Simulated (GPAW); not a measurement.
# CuPt (R-3m) in GPAW: notebook

Aim: see how the results for CuPt move with the level of theory and the settings. Levels: LDA, RPBE. Tasks: single point.

Everything below comes from runs of GPAW 26.7.0. Logs are shortened: lines on timing, memory, paths and dates and some standing lists are left out, and cuts for length are marked. The log counts tension as positive stress, the text compression.

### Step 1. Starting point

Symmetry: R-3m, No. 166, trigonal system. Conventional cell: a = 2.725 Å, b = 2.725 Å, c = 12.733 Å, α = 90.00°, β = 90.00°, γ = 120.00°. Pt (site symmetry -3m) is surrounded by 6 Cu at 2.64 Å and 6 Pt at 2.72 Å. Cu (site symmetry -3m) has 6 Pt at 2.64 Å and 6 Cu at 2.72 Å as nearest neighbours.

The cell comes from a database or a generator and needn't be the stable form of this composition.

### Step 2. Single point, LDA

run.py

```python
from ase import Atoms
from ase.dft.bandgap import bandgap
from ase.io import write
from ase.units import Bohr, GPa
from gpaw import GPAW, PW
from gpaw.elf import elf_from_dft_calculation

atoms = Atoms(['Pt', 'Cu'],
              cell=[[1.3622969706, 0.7865225227, 4.24445499],
                    [-1.3622969706, 0.7865225227, 4.24445499],
                    [0.0, -1.5730450454, 4.24445499]],
              scaled_positions=[[0.5, 0.5, 0.5],
                                [0.0, 0.0, 0.0]],
              pbc=True)

calc = GPAW(mode=PW(600),
            xc='LDA',
            kpts={'size': (11, 11, 11), 'gamma': True},
            occupations={'name': 'methfessel-paxton', 'order': 0, 'width': 0.05},
            nbands=26,
            convergence={'density': 1e-05, 'energy': 1e-05},
            maxiter=150,
            txt='gpaw.txt')
atoms.calc = calc
energy = atoms.get_potential_energy()
forces = atoms.get_forces()
stress = atoms.get_stress()
calc.write('gs.gpw')
write('result.traj', atoms)
print(f'Energy: {energy:.6f} eV')
print('Forces (eV/A):')
print(forces.round(4))
print('Stress (GPa):', (stress / GPa).round(3))
print('Fermi level:', round(calc.get_fermi_level(), 4), 'eV')
print(f'Gap: {bandgap(calc)[0]:.4f} eV, direct: {bandgap(calc, direct=True)[0]:.4f} eV')

# fields on the real-space grid
write('density.cube', atoms, data=calc.get_pseudo_density() * Bohr**3)
write('potential.cube', atoms, data=calc.get_electrostatic_potential())
write('elf.cube', atoms, data=elf_from_dft_calculation(calc).data)
```

Potentials or basis: the program's PAW data sets (release 1.2.1) made for this functional, pw.

Started as:

```
$ OMP_NUM_THREADS=1 python run.py
```

gpaw.txt:

```text
__  _  _
 | _ |_)|_||  |
 |__||  | ||/\| - 26.7.0

Input parameters:
  mode=PW(ecut=600.0),
  convergence={'density': 1e-05, 'energy': 1e-05},
  kpts=MonkhorstPack(size=(11, 11, 11), gamma=True),
  maxiter=150,
  nbands=26,
  occupations=Occupations(name='methfessel-paxton', order=0, width=0.05),
  xc=XC(name='LDA')

Diagonalizing LCAO Hamiltonian
Converting LCAO to pw mode

       Pt

       Cu

Atoms  # Å, Bohr magnetons
|   | symbol |        x |        y |        z |    initial magnetic moments |
|---|--------|----------|----------|----------|-----------------------------|
| 0 |     Pt | 0.000000 | 0.000000 | 6.366682 | ( 0.0000,  0.0000,  0.0000) |
| 1 |     Cu | 0.000000 | 0.000000 | 0.000000 | ( 0.0000,  0.0000,  0.0000) |

Unit cell  # Å
| periodic |         x |         y |        z |  lengths |    angles |
|----------|-----------|-----------|----------|----------|-----------|
|      yes |  1.362297 |  0.786523 | 4.244455 | 4.526574 | 35.029996 |
|      yes | -1.362297 |  0.786523 | 4.244455 | 4.526574 | 35.029996 |
|      yes |  0.000000 | -1.573045 | 4.244455 | 4.526574 | 35.029996 |

Number of symmetries: 12
Symmetry operations  # r_c * U_cc + t_c -> r_c
|    | kind |            matrix            |
|----|------|------------------------------|
|  0 |  E   |  1, 0, 0,  0, 1, 0,  0, 0, 1 |
|  1 |  σ   |  1, 0, 0,  0, 0, 1,  0, 1, 0 |
|  2 |  σ   |  0, 1, 0,  1, 0, 0,  0, 0, 1 |
|  3 |  C3  |  0, 1, 0,  0, 0, 1,  1, 0, 0 |
|  4 |  C3  |  0, 0, 1,  1, 0, 0,  0, 1, 0 |
|  5 |  σ   |  0, 0, 1,  0, 1, 0,  1, 0, 0 |
|  6 |  C2  |  0, 0,-1,  0,-1, 0, -1, 0, 0 |
|  7 |  S6  |  0, 0,-1, -1, 0, 0,  0,-1, 0 |
|  8 |  S6  |  0,-1, 0,  0, 0,-1, -1, 0, 0 |
|  9 |  C2  |  0,-1, 0, -1, 0, 0,  0, 0,-1 |
| 10 |  C2  | -1, 0, 0,  0, 0,-1,  0,-1, 0 |
| 11 |  i   | -1, 0, 0,  0,-1, 0,  0, 0,-1 |

BZ-sampling:
  Number of BZ points: 1331
  Number of IBZ points: 146

  Monkhorst-Pack size: [11, 11, 11]
  Monkhorst-Pack shift: [0, 0, 0]

K-points  # in reciprocal-cell coordinates
|     |                                coordinates |     weight |
|-----|--------------------------------------------|------------|
|   0 | (  0.00000000,   0.00000000,   0.00000000) | 0.00075131 |
|   1 | (  0.09090909,   0.00000000,  -0.09090909) | 0.00450789 |
|   2 | (  0.09090909,   0.00000000,   0.00000000) | 0.00450789 |
|   3 | (  0.09090909,   0.09090909,  -0.09090909) | 0.00450789 |
|   4 | (  0.09090909,   0.09090909,   0.00000000) | 0.00450789 |
|   5 | (  0.09090909,   0.09090909,   0.09090909) | 0.00150263 |
|   6 | (  0.18181818,  -0.09090909,  -0.09090909) | 0.00450789 |
|   7 | (  0.18181818,   0.00000000,  -0.18181818) | 0.00450789 |
|   8 | (  0.18181818,   0.00000000,  -0.09090909) | 0.00901578 |
|   9 | (  0.18181818,   0.00000000,   0.00000000) | 0.00450789 |
| ... |                                            |            |
| 145 | (  0.45454545,   0.45454545,   0.45454545) | 0.00150263 |

Plane wave coefficients: 941
Cutoff: 600.0 eV

Spin-components: 1 (collinear spins)
Bands:           26
Projectors:      12
Spin-degeneracy: 2
Datatype:        complex128

Parallelization:
  kpt:    1
  domain: 1
  band:   1

Density:
  Valence electrons: 27.0
  Components: 1
  Grid points: [27 27 27]
  Charge: 0.0  # |e|

Potential:
  Grid points: [27 27 27]

species:
  Pt:
    name:    Platinum
    Z:       78.0
    valence: 16
    core:    62
    charge:  0.0  # [|e|]
    compensation charges:
      type: gauss
      rc: 0.41  # [Å]
      lmax: 2
    cutoffs:
      filter: 2.26  # [Å]
      core: 2.26  # [Å]
    projectors
    | kind |    occ | energy [eV] | rcut [Å] |
    |------|--------|-------------|----------|
    |   6s |  1.000 |      -5.930 |    1.307 |
    |   5p |  6.000 |     -56.318 |    1.371 |
    |   6p |  0.000 |      -0.962 |    1.371 |
    |   5d |  9.000 |      -6.387 |    1.307 |
    |    s |        |      21.281 |    1.307 |
    |    d |        |      20.825 |    1.307 |

    Using partial waves for Pt as LCAO basis

  Cu:
    name:    Copper
    Z:       29.0
    valence: 11
    core:    18
    charge:  0.0  # [|e|]
    compensation charges:
      type: gauss
      rc: 0.33  # [Å]
      lmax: 2
    cutoffs:
      filter: 2.06  # [Å]
      core: 2.43  # [Å]
    projectors
    | kind |    occ | energy [eV] | rcut [Å] |
    |------|--------|-------------|----------|
    |   4s |  1.000 |      -4.857 |    1.164 |
    |   4p |  0.000 |      -0.783 |    1.164 |
    |   3d | 10.000 |      -5.324 |    1.058 |
    |    s |        |      22.354 |    1.164 |
    |    p |        |      26.429 |    1.164 |
    |    d |        |      21.887 |    1.058 |

    Using partial waves for Cu as LCAO basis

Reference energy: -545047.845916  # eV

eigensolver:
  PPCG
  Converge bands: occupied
  niter=2

density mixing:
  MSR1-Mixer
  Pratt-step length: 0.05
  Maximum mixing coefficient: 0.75
  Old densities: 10
  SVD Regularization: 0.005
  Good broyden scale: 1.0
  Trust region scale: 1.0
  Backstep threshold: 4.0
  History deletion threshold: 6.0
  Fourier metric: weight=20.0, sigma=0.015

occupation numbers:
  Methfessel-Paxton:
    width: 0.0500  # eV
    order: 0

poisson solver:
  ecut: 4800.0  # eV

xc functional:
  name: None

convergence criteria:
- Maximum integral of absolute [dens]ity change: 1e-05 electrons / valence electron
- Maximum [total energy] change in last 3 cyles: 1e-05 eV / valence electron
- Maximum integral of absolute [eigenst]ate change: 4e-08 eV^2 / valence electron
maximum number of iterations: 150

SCF iterations
|iter     | |      energy | eigst |  dens |
|---------|-|-------------|-------|-------|
|iter:   1| |  -14.340055 | +0.10 |       |
|iter:   2| |  -13.787428 | -2.47 | -1.03 |
|iter:   3| |  -13.006261 | -2.04 | -1.12 |
|iter:   4| |  -12.864128 | -2.57 | -1.53 |
|iter:   5| |  -12.838245 | -3.92 | -2.04 |
|iter:   6| |  -12.831589 | -4.24 | -2.32 |
|iter:   7| |  -12.831008 | -4.76 | -2.76 |
|iter:   8| |  -12.830985 | -5.37 | -3.23 |
|iter:   9| |  -12.830985c| -6.72 | -3.93 |
|iter:  10| |  -12.830985c| -7.67c| -4.67 |
|iter:  11| |  -12.830985c| -7.72c| -4.94 |
|iter:  12| |  -12.830985c| -8.76c| -5.98c|

Converged in 12 steps
Energy contributions relative to reference atoms: (reference = -545047.845916)

Energy contributions:
  Kinetic:         -18.806551
  Coulomb:          14.294550
  Zero:             -0.581929
  External:          0.000000
  Xc:               -7.736451
  Entropy:          -0.001208
  Spinorbit:         0.000000
  ----------------------------
  Free energy:     -12.831588
  Extrapolated:    -12.830985

dipole moment: (0.000000, 0.000000, -27.698564)  # |e|*Ang

Fermi level: 9.431
Eigenvalues  # (at kpt = [0.000, 0.000, 0.000])
| band index |      eig [eV] | occ [0-2] |
|------------|---------------|-----------|
|          0 |       -42.948 |     2.000 |
|        ... |               |           |
|          6 |         5.944 |     2.000 |
|          7 |         6.737 |     2.000 |
|          8 |         6.737 |     2.000 |
|          9 |         6.931 |     2.000 |
|         10 |         7.791 |     2.000 |
|         11 |         7.791 |     2.000 |
|         12 |         9.232 |     2.000 |
|         13 |         9.232 |     2.000 |
|         14 |         9.509 |     0.028 |
|         15 |        15.460 |     0.000 |
|         16 |        25.414 |     0.000 |
|         17 |        28.243 |     0.000 |
|         18 |        28.243 |     0.000 |
|         19 |        28.672 |     0.000 |
|         20 |        32.867 |     0.000 |
|         21 |        32.867 |     0.000 |
|        ... |               |           |
|         25 |        34.892 |     0.000 |

No gap
No difference between direct/indirect transitions

Forces  # eV/Ang
|       x |       y |        z |
|---------|---------|----------|
| 0.00000 | 0.00000 | -0.00000 |  # Pt   0
| 0.00000 | 0.00000 |  0.00000 |  # Cu   1

Stress tensor  # eV/Ang^3
|        x |         y |        z |
|----------|-----------|----------|
| 0.058861 | -0.000000 | 0.000000 |
| 0.000000 |  0.058861 | 0.000000 |
| 0.000000 |  0.000000 | 0.059496 |

# Writing to gs.gpw (mode='')
```

Run time: 2.1 min. Hardware: 1 thread of Arm Neoverse V2, shared host; peak memory 0.26 GiB.

Results:

```
Free energy            : -12.8316 eV
Pressure               : -9.5 GPa
Band gap on the k mesh : none (metal or under the smearing width)
```

Stress tensor (GPa, compression positive):
```
-9.43  0.00  0.00
 0.00 -9.43  0.00
 0.00  0.00 -9.53
```

Caveat: with these Cu and Au data sets, volumes or pressures lay over 1.5 % or 2 GPa off other programs in two to four cells of ten; the program warned that so skewed a cell can give wrong results.

### Step 3. Single point, RPBE

run.py

```python
from ase.dft.bandgap import bandgap
from ase.io import read, write
from ase.units import GPa
from gpaw import GPAW, PW

atoms = read('CuPt.xyz')

calc = GPAW(mode=PW(600),
            xc='RPBE',
            kpts={'size': (11, 11, 11), 'gamma': True},
            occupations={'name': 'methfessel-paxton', 'order': 0, 'width': 0.1},
            nbands=26,
            convergence={'density': 1e-05, 'energy': 1e-05},
            maxiter=150,
            txt='gpaw.txt')
atoms.calc = calc
energy = atoms.get_potential_energy()
forces = atoms.get_forces()
stress = atoms.get_stress()
calc.write('gs.gpw')
write('result.traj', atoms)
print(f'Energy: {energy:.6f} eV')
print('Forces (eV/A):')
print(forces.round(4))
print('Stress (GPa):', (stress / GPa).round(3))
print('Fermi level:', round(calc.get_fermi_level(), 4), 'eV')
print(f'Gap: {bandgap(calc)[0]:.4f} eV, direct: {bandgap(calc, direct=True)[0]:.4f} eV')
```

CuPt.xyz

```xyz
2
Lattice="1.3622969706 0.7865225227 4.2444549900 -1.3622969706 0.7865225227 4.2444549900 0.0000000000 -1.5730450454 4.2444549900" Properties=species:S:1:pos:R:3 pbc="T T T"
Pt     0.0000000000      0.0000000000      6.3666824850
Cu     0.0000000000      0.0000000000      0.0000000000
```

Potentials or basis: the program's PAW data sets (release 1.2.1) made for this functional, pw.

Started as:

```
$ OMP_NUM_THREADS=1 python run.py
```

Wall time 2.3 min (1 thread of Arm Neoverse V2, shared host); peak memory 0.26 GiB.

It converged, with:

- Free energy: -9.2702 eV
- Pressure: 11.1 GPa
- Band gap on the k mesh: none (metal or under the smearing width)

Stress tensor (GPa, compression positive):
```
10.78  0.00  0.00
 0.00 10.78  0.00
 0.00  0.00 11.68
```

Levels at points of the mesh, in eV from the Fermi level:
| k point | band 10 | band 11 | band 12 | band 13 | band 14 | band 15 | band 16 | band 17 | band 18 | band 19 |
| --- | --- | --- | --- | --- | --- | --- | --- | --- | --- | --- |
| (0.00, 0.00, 0.00) | -2.46 | -1.63 | -1.63 | -0.24 | -0.24 | 0.08 | 6.10 | 15.95 | 19.00 | 19.00 |

Caveat: with these Cu and Au data sets, volumes or pressures lay over 1.5 % or 2 GPa off other programs in two to four cells of ten; the program warned that so skewed a cell can give wrong results.
